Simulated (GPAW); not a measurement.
# HgSe (F-43m) in GPAW: a series of runs, part 2 of 3

GPAW 26.7.0.

### Step 3. Equation of state, vdW-DF2

Input file run.py:

```python
from ase import Atoms
from ase.eos import EquationOfState
from ase.io import Trajectory
from ase.units import GPa
from gpaw import GPAW, PW

atoms = Atoms(['Hg', 'Se'],
              cell=[[0.0, 3.039, 3.039],
                    [3.039, 0.0, 3.039],
                    [3.039, 3.039, 0.0]],
              scaled_positions=[[0.0, 0.0, 0.0],
                                [0.75, 0.75, 0.75]],
              pbc=True)

traj = Trajectory('eos.traj', 'w')
volumes, energies = [], []
for x in [0.94, 0.96, 0.98, 1.0, 1.02, 1.04, 1.06]:
    a = atoms.copy()
    a.set_cell(atoms.cell * x**(1 / 3), scale_atoms=True)
    calc = GPAW(mode=PW(600),
                xc={'name': 'vdW-DF2', 'backend': 'libvdwxc'},
                kpts={'size': (6, 6, 6), 'gamma': True},
                occupations={'name': 'fermi-dirac', 'width': 0.05},
                nbands=18,
                convergence={'density': 1e-05, 'energy': 1e-05},
                maxiter=150,
                txt=f'eos-{x:.2f}.txt')
    a.calc = calc
    energies.append(a.get_potential_energy(force_consistent=True))
    volumes.append(a.get_volume())
    calc.write(f'eos-{x:.2f}.gpw')
    traj.write(a)
    print(f'{x:.2f} {volumes[-1]:10.4f} A^3 {energies[-1]:14.6f} eV', flush=True)

v0, e0, B = EquationOfState(volumes, energies, eos='birchmurnaghan').fit()
print(f'V0 = {v0:.4f} A^3, E0 = {e0:.6f} eV, B0 = {B / GPa:.2f} GPa')
```

Potentials or basis: GPAW PAW data sets (gpaw-data 1.2.1), pw.

Run with:

```console
$ OMP_NUM_THREADS=1 python run.py
```

The program printed:

```text
__  _  _
 | _ |_)|_||  |
 |__||  | ||/\| - 26.7.0

Input parameters:
  mode=PW(ecut=600.0),
  convergence={'density': 1e-05, 'energy': 1e-05},
  kpts=MonkhorstPack(size=(6, 6, 6), gamma=True),
  maxiter=150,
  nbands=18,
  occupations=Occupations(name='fermi-dirac', width=0.05),
  xc=XC(name='vdW-DF2', backend='libvdwxc')

Diagonalizing LCAO Hamiltonian
Converting LCAO to pw mode

                     Se

       Hg

Atoms  # Å, Bohr magnetons
|   | symbol |        x |        y |        z |    initial magnetic moments |
|---|--------|----------|----------|----------|-----------------------------|
| 0 |     Hg | 0.000000 | 0.000000 | 0.000000 | ( 0.0000,  0.0000,  0.0000) |
| 1 |     Se | 4.496891 | 4.496891 | 4.496891 | ( 0.0000,  0.0000,  0.0000) |

Unit cell  # Å
| periodic |        x |        y |        z |  lengths |    angles |
|----------|----------|----------|----------|----------|-----------|
|      yes | 0.000000 | 2.997927 | 2.997927 | 4.239710 | 60.000000 |
|      yes | 2.997927 | 0.000000 | 2.997927 | 4.239710 | 60.000000 |
|      yes | 2.997927 | 2.997927 | 0.000000 | 4.239710 | 60.000000 |

Number of symmetries: 24
Symmetry operations  # r_c * U_cc + t_c -> r_c
|    | kind |            matrix            |
|----|------|------------------------------|
|  0 |  E   |  1, 0, 0,  0, 1, 0,  0, 0, 1 |
|  1 |  σ   |  1, 0, 0,  0, 0, 1,  0, 1, 0 |
|  2 |  σ   |  1, 0,-1,  0, 1,-1,  0, 0,-1 |
|  3 |  C3  |  1, 0,-1,  0, 0,-1,  0, 1,-1 |
|  4 |  C3  |  1,-1, 0,  0,-1, 1,  0,-1, 0 |
|  5 |  σ   |  1,-1, 0,  0,-1, 0,  0,-1, 1 |
|  6 |  σ   |  0, 1, 0,  1, 0, 0,  0, 0, 1 |
|  7 |  C3  |  0, 1, 0,  0, 0, 1,  1, 0, 0 |
|  8 |  C2  |  0, 1,-1,  1, 0,-1,  0, 0,-1 |
|  9 |  S4  |  0, 1,-1,  0, 0,-1,  1, 0,-1 |
| 10 |  C3  |  0, 0, 1,  1, 0, 0,  0, 1, 0 |
| 11 |  σ   |  0, 0, 1,  0, 1, 0,  1, 0, 0 |
| 12 |  S4  |  0, 0,-1,  1, 0,-1,  0, 1,-1 |
| 13 |  C3  |  0, 0,-1,  0, 1,-1,  1, 0,-1 |
| 14 |  S4  |  0,-1, 1,  1,-1, 0,  0,-1, 0 |
| 15 |  C2  |  0,-1, 1,  0,-1, 0,  1,-1, 0 |
| 16 |  C3  |  0,-1, 0,  1,-1, 0,  0,-1, 1 |
| 17 |  S4  |  0,-1, 0,  0,-1, 1,  1,-1, 0 |
| 18 |  S4  | -1, 1, 0, -1, 0, 1, -1, 0, 0 |
| 19 |  C3  | -1, 1, 0, -1, 0, 0, -1, 0, 1 |
| 20 |  C3  | -1, 0, 1, -1, 1, 0, -1, 0, 0 |
| 21 |  S4  | -1, 0, 1, -1, 0, 0, -1, 1, 0 |
| 22 |  σ   | -1, 0, 0, -1, 1, 0, -1, 0, 1 |
| 23 |  C2  | -1, 0, 0, -1, 0, 1, -1, 1, 0 |

BZ-sampling:
  Number of BZ points: 216
  Number of IBZ points: 16

  Monkhorst-Pack size: [6, 6, 6]
  Monkhorst-Pack shift: [0.08333333333333333, 0.08333333333333333, 0.08333333333333333]

K-points  # in reciprocal-cell coordinates
|     |                                coordinates |     weight |
|-----|--------------------------------------------|------------|
|   0 | (  0.00000000,   0.00000000,   0.00000000) | 0.00462963 |
|   1 | (  0.16666667,   0.16666667,   0.00000000) | 0.02777778 |
|   2 | (  0.16666667,   0.16666667,   0.16666667) | 0.03703704 |
|   3 | (  0.33333333,   0.16666667,   0.16666667) | 0.05555556 |
|   4 | (  0.33333333,   0.33333333,  -0.33333333) | 0.05555556 |
|   5 | (  0.33333333,   0.33333333,   0.00000000) | 0.02777778 |
|   6 | (  0.33333333,   0.33333333,   0.16666667) | 0.11111111 |
|   7 | (  0.33333333,   0.33333333,   0.33333333) | 0.03703704 |
|   8 | (  0.50000000,   0.33333333,  -0.33333333) | 0.11111111 |
|   9 | (  0.50000000,   0.33333333,  -0.16666667) | 0.05555556 |
| ... |                                            |            |
|  15 | (  0.50000000,   0.50000000,   0.50000000) | 0.01851852 |

Plane wave coefficients: 1820
Cutoff: 600.0 eV

Spin-components: 1 (collinear spins)
Bands:           18
Projectors:      11
Spin-degeneracy: 2
Datatype:        complex128

Parallelization:
  kpt:    1
  domain: 1
  band:   1

Density:
  Valence electrons: 24.0
  Components: 1
  Grid points: [24 24 24]
  Charge: 0.0  # |e|

Potential:
  Grid points: [24 24 24]

species:
  Hg:
    name:    Mercury
    Z:       80.0
    valence: 18
    core:    62
    charge:  0.0  # [|e|]
    compensation charges:
      type: gauss
      rc: 0.41  # [Å]
      lmax: 2
    cutoffs:
      filter: 2.17  # [Å]
      core: 2.06  # [Å]
    projectors
    | kind |    occ | energy [eV] | rcut [Å] |
    |------|--------|-------------|----------|
    |   6s |  2.000 |      -6.783 |    1.307 |
    |   5p |  6.000 |     -66.572 |    1.291 |
    |   6p |  0.000 |      -1.056 |    1.291 |
    |   5d | 10.000 |      -9.891 |    1.302 |
    |    s |        |      20.429 |    1.307 |
    |    d |        |      17.320 |    1.302 |

    Using partial waves for Hg as LCAO basis

  Se:
    name:    Selenium
    Z:       34.0
    valence: 6
    core:    28
    charge:  0.0  # [|e|]
    compensation charges:
      type: gauss
      rc: 0.27  # [Å]
      lmax: 2
    cutoffs:
      filter: 1.77  # [Å]
      core: 2.67  # [Å]
    projectors
    | kind |    occ | energy [eV] | rcut [Å] |
    |------|--------|-------------|----------|
    |   4s |  2.000 |     -17.277 |    0.847 |
    |   4p |  4.000 |      -6.512 |    1.005 |
    |    s |        |       9.935 |    0.847 |
    |    p |        |      20.699 |    1.005 |
    |    d |        |       0.000 |    0.847 |

    Using partial waves for Se as LCAO basis

Reference energy: -599259.310858  # eV

eigensolver:
  PPCG
  Converge bands: occupied
  niter=2

density mixing:
  MSR1-Mixer
  Pratt-step length: 0.05
  Maximum mixing coefficient: 0.75
  Old densities: 10
  SVD Regularization: 0.005
  Good broyden scale: 1.0
  Trust region scale: 1.0
  Backstep threshold: 4.0
  History deletion threshold: 6.0
  Fourier metric: weight=20.0, sigma=0.015

occupation numbers:
  Fermi-Dirac:
    width: 0.0500  # eV

poisson solver:
  ecut: 4800.0  # eV

xc functional:
  name: vdW-DF2 with libvdwxc
  Mode: serial
  Semilocal: GGA_X_RPW86+LDA_C_PW with 2 nearest neighbor stencil
  Local blocksize: 48 x 48 x 48
  PAW datasets: PBE

convergence criteria:
- Maximum integral of absolute [dens]ity change: 1e-05 electrons / valence electron
- Maximum [total energy] change in last 3 cyles: 1e-05 eV / valence electron
- Maximum integral of absolute [eigenst]ate change: 4e-08 eV^2 / valence electron
maximum number of iterations: 150

SCF iterations
|iter     | |      energy | eigst |  dens |
|---------|-|-------------|-------|-------|
|iter:   1| | -248.910640 | -0.10 |       |
|iter:   2| | -248.844653 | -1.94 | -1.35 |
|iter:   3| | -248.694355 | -1.59 | -1.40 |
|iter:   4| | -248.708966 | -2.50 | -1.92 |
|iter:   5| | -248.714361 | -3.12 | -2.29 |
|iter:   6| | -248.714887 | -4.25 | -2.87 |
|iter:   7| | -248.714895 | -5.53 | -3.67 |
|iter:   8| | -248.714895c| -6.49 | -4.19 |
|iter:   9| | -248.714895c| -7.82c| -5.00c|

Converged in 9 steps
Energy contributions relative to reference atoms: (reference = -599259.310858)

Energy contributions:
  Kinetic:          50.676431
  Coulomb:         -43.141886
  Zero:             -2.362704
  External:          0.000000
  Xc:             -253.886252
  Entropy:          -0.000969
  Spinorbit:         0.000000
  ----------------------------
  Free energy:    -248.715380
  Extrapolated:   -248.714895

dipole moment: (-17.044275, -17.044275, -17.044275)  # |e|*Ang

Fermi level: 5.103
Eigenvalues  # (at kpt = [0.000, 0.000, 0.000])
| band index |      eig [eV] | occ [0-2] |
|------------|---------------|-----------|
|          0 |       -58.243 |     2.000 |
|        ... |               |           |
|          5 |        -2.491 |     2.000 |
|          6 |        -2.491 |     2.000 |
|          7 |        -1.729 |     2.000 |
|          8 |        -1.729 |     2.000 |
|          9 |         4.157 |     2.000 |
|         10 |         5.066 |     1.351 |
|         11 |         5.066 |     1.351 |
|         12 |         5.066 |     1.351 |
|         13 |        10.595 |     0.000 |
|         14 |        10.595 |     0.000 |
|         15 |        10.595 |     0.000 |
|         16 |        13.658 |     0.000 |
|         17 |        16.635 |     0.000 |

No gap
No difference between direct/indirect transitions
# Writing to eos-0.96.gpw (mode='')
```

Results:

| Quantity | Value |
| --- | --- |
| Equilibrium volume | outside the volumes run |

Energy against volume, from the lowest point:
```csv
volume (Å³/atom),energy (meV/atom)
26.383,241.15
26.944,185.76
27.505,137.15
28.067,94.96
28.628,58.49
29.189,26.89
29.751,0.00
```

Caveat: the PAW data sets were made with another functional, which shifts forces and pressure a little. Spin-orbit coupling is left out, which matters for the levels of Hg.

### Step 4. Band structure, PBEsol, spin-orbit coupling, no magnetisation

Input file run.py:

```python
import numpy as np
import spglib
from ase import Atoms
from ase.dft.bandgap import bandgap
from ase.io import read, write
from ase.units import GPa
from gpaw import GPAW, PW, setup_paths
from gpaw.spinorbit import soc_eigenstates

setup_paths.insert(0, '.')

atoms = read('HgSe.cif')
cell, positions, numbers = spglib.find_primitive(
    (atoms.cell[:], atoms.get_scaled_positions(), atoms.numbers), symprec=1e-4)
atoms = Atoms(numbers, cell=cell, scaled_positions=positions, pbc=True)

calc = GPAW(mode=PW(600),
            xc='PBEsol',
            kpts={'size': (6, 6, 6), 'gamma': True},
            occupations={'name': 'fermi-dirac', 'width': 0.05},
            nbands=18,
            convergence={'density': 1e-05, 'energy': 1e-05},
            maxiter=150,
            txt='gpaw.txt')
atoms.calc = calc
energy = atoms.get_potential_energy()
forces = atoms.get_forces()
stress = atoms.get_stress()
calc.write('gs.gpw')
write('result.traj', atoms)
print(f'Energy: {energy:.6f} eV')
print('Forces (eV/A):')
print(forces.round(4))
print('Stress (GPa):', (stress / GPa).round(3))
print('Fermi level:', round(calc.get_fermi_level(), 4), 'eV')
print(f'Gap: {bandgap(calc)[0]:.4f} eV, direct: {bandgap(calc, direct=True)[0]:.4f} eV')

path = atoms.cell.bandpath('GXWKGLUWLK,UX', npoints=80, eps=1e-4)
bs_calc = calc.fixed_density(kpts=path, symmetry='off', nbands=30,
                             convergence={'bands': 'CBM+6.0', 'eigenstates': 1e-6}, txt='bands.txt')
bs = bs_calc.band_structure()
bs.write('bs.json')
print(f'Gap on the path: {bandgap(bs_calc)[0]:.4f} eV')

soc = soc_eigenstates(bs_calc, theta=90, phi=45)
np.savetxt('soc_bands.dat', soc.eigenvalues(), fmt='%.4f')
mesh = soc_eigenstates('gs.gpw', theta=90, phi=45)
np.savetxt('soc_mesh.dat', mesh.eigenvalues(), fmt='%.4f')
print('Fermi level with spin-orbit coupling:', round(mesh.fermi_level, 4), 'eV')
```

Input file HgSe.cif:

```cif
data_HgSe
_cell_length_a 6.07800000
_cell_length_b 6.07800000
_cell_length_c 6.07800000
_cell_angle_alpha 90.00000000
_cell_angle_beta 90.00000000
_cell_angle_gamma 90.00000000
_space_group_name_H-M_alt 'F-43m'
_space_group_name_Hall 'F -4 2 3'
_space_group_IT_number 216
loop_
_space_group_symop_operation_xyz
'x,y,z'
'y,-x,-z'
'-x,-y,z'
'-y,x,-z'
'x,-y,-z'
'y,x,z'
'-x,y,-z'
'-y,-x,z'
'z,x,y'
'-z,y,-x'
'z,-x,-y'
'-z,-y,x'
'-z,x,-y'
'z,y,x'
'-z,-x,y'
'z,-y,-x'
'y,z,x'
'-x,-z,y'
'-y,z,-x'
'x,-z,-y'
'-y,-z,x'
'x,z,y'
'y,-z,-x'
'-x,z,-y'
'x,y+1/2,z+1/2'
'y,-x+1/2,-z+1/2'
'-x,-y+1/2,z+1/2'
'-y,x+1/2,-z+1/2'
'x,-y+1/2,-z+1/2'
'y,x+1/2,z+1/2'
'-x,y+1/2,-z+1/2'
'-y,-x+1/2,z+1/2'
'z,x+1/2,y+1/2'
'-z,y+1/2,-x+1/2'
'z,-x+1/2,-y+1/2'
'-z,-y+1/2,x+1/2'
'-z,x+1/2,-y+1/2'
'z,y+1/2,x+1/2'
'-z,-x+1/2,y+1/2'
'z,-y+1/2,-x+1/2'
'y,z+1/2,x+1/2'
'-x,-z+1/2,y+1/2'
'-y,z+1/2,-x+1/2'
'x,-z+1/2,-y+1/2'
'-y,-z+1/2,x+1/2'
'x,z+1/2,y+1/2'
'y,-z+1/2,-x+1/2'
'-x,z+1/2,-y+1/2'
'x+1/2,y,z+1/2'
'y+1/2,-x,-z+1/2'
'-x+1/2,-y,z+1/2'
'-y+1/2,x,-z+1/2'
'x+1/2,-y,-z+1/2'
'y+1/2,x,z+1/2'
'-x+1/2,y,-z+1/2'
'-y+1/2,-x,z+1/2'
'z+1/2,x,y+1/2'
'-z+1/2,y,-x+1/2'
'z+1/2,-x,-y+1/2'
'-z+1/2,-y,x+1/2'
'-z+1/2,x,-y+1/2'
'z+1/2,y,x+1/2'
'-z+1/2,-x,y+1/2'
'z+1/2,-y,-x+1/2'
'y+1/2,z,x+1/2'
'-x+1/2,-z,y+1/2'
'-y+1/2,z,-x+1/2'
'x+1/2,-z,-y+1/2'
'-y+1/2,-z,x+1/2'
'x+1/2,z,y+1/2'
'y+1/2,-z,-x+1/2'
'-x+1/2,z,-y+1/2'
'x+1/2,y+1/2,z'
'y+1/2,-x+1/2,-z'
'-x+1/2,-y+1/2,z'
'-y+1/2,x+1/2,-z'
'x+1/2,-y+1/2,-z'
'y+1/2,x+1/2,z'
'-x+1/2,y+1/2,-z'
'-y+1/2,-x+1/2,z'
'z+1/2,x+1/2,y'
'-z+1/2,y+1/2,-x'
'z+1/2,-x+1/2,-y'
'-z+1/2,-y+1/2,x'
'-z+1/2,x+1/2,-y'
'z+1/2,y+1/2,x'
'-z+1/2,-x+1/2,y'
'z+1/2,-y+1/2,-x'
'y+1/2,z+1/2,x'
'-x+1/2,-z+1/2,y'
'-y+1/2,z+1/2,-x'
'x+1/2,-z+1/2,-y'
'-y+1/2,-z+1/2,x'
'x+1/2,z+1/2,y'
'y+1/2,-z+1/2,-x'
'-x+1/2,z+1/2,-y'
loop_
_atom_site_label
_atom_site_type_symbol
_atom_site_symmetry_multiplicity
_atom_site_Wyckoff_symbol
_atom_site_fract_x
_atom_site_fract_y
_atom_site_fract_z
_atom_site_occupancy
Hg1 Hg 4 a 0.0000000000 0.0000000000 0.0000000000 1
Se1 Se 4 c 0.2500000000 0.2500000000 0.2500000000 1
```

Potentials or basis: PAW data sets generated in the run's folder for this functional, pw.

Run with:

```console
$ gpaw-setup -f PBEsol Hg Se
$ OMP_NUM_THREADS=1 python run.py
```

gpaw.txt:

```text
__  _  _
 | _ |_)|_||  |
 |__||  | ||/\| - 26.7.0

Input parameters:
  mode=PW(ecut=600.0),
  convergence={'density': 1e-05, 'energy': 1e-05},
  kpts=MonkhorstPack(size=(6, 6, 6), gamma=True),
  maxiter=150,
  nbands=18,
  occupations=Occupations(name='fermi-dirac', width=0.05),
  xc=XC(name='PBEsol')

Diagonalizing LCAO Hamiltonian
Converting LCAO to pw mode

            Se

       Hg

Atoms  # Å, Bohr magnetons
|   | symbol |        x |        y |        z |    initial magnetic moments |
|---|--------|----------|----------|----------|-----------------------------|
| 0 |     Hg | 0.000000 | 0.000000 | 0.000000 | ( 0.0000,  0.0000,  0.0000) |
| 1 |     Se | 1.519500 | 1.519500 | 1.519500 | ( 0.0000,  0.0000,  0.0000) |

Unit cell  # Å
| periodic |        x |        y |        z |  lengths |    angles |
|----------|----------|----------|----------|----------|-----------|
|      yes | 0.000000 | 3.039000 | 3.039000 | 4.297795 | 60.000000 |
|      yes | 3.039000 | 0.000000 | 3.039000 | 4.297795 | 60.000000 |
|      yes | 3.039000 | 3.039000 | 0.000000 | 4.297795 | 60.000000 |

Number of symmetries: 24
Symmetry operations  # r_c * U_cc + t_c -> r_c
|    | kind |            matrix            |
|----|------|------------------------------|
|  0 |  E   |  1, 0, 0,  0, 1, 0,  0, 0, 1 |
|  1 |  σ   |  1, 0, 0,  0, 0, 1,  0, 1, 0 |
|  2 |  σ   |  1, 0,-1,  0, 1,-1,  0, 0,-1 |
|  3 |  C3  |  1, 0,-1,  0, 0,-1,  0, 1,-1 |
|  4 |  C3  |  1,-1, 0,  0,-1, 1,  0,-1, 0 |
|  5 |  σ   |  1,-1, 0,  0,-1, 0,  0,-1, 1 |
|  6 |  σ   |  0, 1, 0,  1, 0, 0,  0, 0, 1 |
|  7 |  C3  |  0, 1, 0,  0, 0, 1,  1, 0, 0 |
|  8 |  C2  |  0, 1,-1,  1, 0,-1,  0, 0,-1 |
|  9 |  S4  |  0, 1,-1,  0, 0,-1,  1, 0,-1 |
[... 147 lines left out ...]
|iter     | |      energy | eigst |  dens |
|---------|-|-------------|-------|-------|
|iter:   1| |   -5.796055 | -0.16 |       |
|iter:   2| |   -5.736685 | -2.22 | -1.39 |
|iter:   3| |   -5.576304 | -1.85 | -1.43 |
|iter:   4| |   -5.587219 | -2.71 | -1.91 |
|iter:   5| |   -5.591356 | -3.23 | -2.30 |
|iter:   6| |   -5.591591 | -4.69 | -3.33 |
|iter:   7| |   -5.591643 | -5.06 | -3.74 |
|iter:   8| |   -5.591643c| -6.72 | -4.33 |
|iter:   9| |   -5.591643c| -7.62c| -5.03c|

Converged in 9 steps
Energy contributions relative to reference atoms: (reference = -599068.620163)

Energy contributions:
  Kinetic:          30.768266
  Coulomb:         -25.555326
  Zero:             -2.220803
  External:          0.000000
  Xc:               -8.583287
  Entropy:          -0.000988
  Spinorbit:         0.000000
  ----------------------------
  Free energy:      -5.592137
  Extrapolated:     -5.591643

dipole moment: (-24.389496, -24.389496, -24.389496)  # |e|*Ang

Fermi level: 4.371
Eigenvalues  # (at kpt = [0.000, 0.000, 0.000])
| band index |      eig [eV] | occ [0-2] |
|------------|---------------|-----------|
|          0 |       -58.724 |     2.000 |
|        ... |               |           |
|          5 |        -2.952 |     2.000 |
|          6 |        -2.952 |     2.000 |
|          7 |        -2.226 |     2.000 |
|          8 |        -2.226 |     2.000 |
|          9 |         3.410 |     2.000 |
|         10 |         4.334 |     1.356 |
|         11 |         4.334 |     1.356 |
|         12 |         4.334 |     1.356 |
|         13 |         9.771 |     0.000 |
|         14 |         9.771 |     0.000 |
|         15 |         9.771 |     0.000 |
|         16 |        12.771 |     0.000 |
|         17 |        15.633 |     0.000 |

No gap
No difference between direct/indirect transitions

Forces  # eV/Ang
|        x |        y |        z |
|----------|----------|----------|
| -0.00000 | -0.00000 |  0.00000 |  # Hg   0
|  0.00000 |  0.00000 | -0.00000 |  # Se   1

Stress tensor  # eV/Ang^3
|         x |         y |         z |
|-----------|-----------|-----------|
| -0.012142 |  0.000000 | -0.000000 |
|  0.000000 | -0.012142 |  0.000000 |
| -0.000000 |  0.000000 | -0.012142 |

# Writing to gs.gpw (mode='')
```

stdout:

```text
Energy: -5.591643 eV
Forces (eV/A):
[[-0. -0.  0.]
 [ 0.  0. -0.]]
Stress (GPa): [-1.945 -1.945 -1.945  0.    -0.     0.   ]
Fermi level: 4.3709 eV
Gap: 0.0000 eV, direct: 0.0000 eV
Gap on the path: 0.0000 eV
Fermi level with spin-orbit coupling: 4.4594 eV
```

What came out:

- Free energy: -5.5921 eV
- Pressure: 1.9 GPa
- Band gap along the path: none (metal or under the smearing width)

Levels at the corners of the path, in eV from the Fermi level:
```csv
point,band 22,band 23,band 24,band 25,band 26,band 27
Γ,-0.25,-0.01,-0.01,-0.01,-0.01,4.34
X,-2.47,-2.41,-2.41,2.70,2.70,2.78
W,-2.72,-2.61,-2.46,3.47,3.68,4.86
K,-2.91,-2.05,-1.96,2.79,2.86,4.30
Γ,-0.25,-0.01,-0.01,-0.01,-0.01,4.34
L,-1.19,-0.97,-0.97,0.99,0.99,5.75
U,-2.91,-2.05,-1.96,2.79,2.86,4.30
W,-2.72,-2.61,-2.46,3.47,3.68,4.86
L,-1.19,-0.97,-0.97,0.99,0.99,5.75
K,-2.91,-2.05,-1.96,2.79,2.86,4.30
U,-2.91,-2.05,-1.96,2.79,2.86,4.30
X,-2.47,-2.41,-2.41,2.70,2.70,2.78
```

Caveat: spin-orbit coupling was added after a scalar SCF, so levels and gaps hold it while energy, forces, pressure and moments don't; this program's spin-orbit splittings come out too wide for heavy elements.

(Part 2 of 3 ends here.)
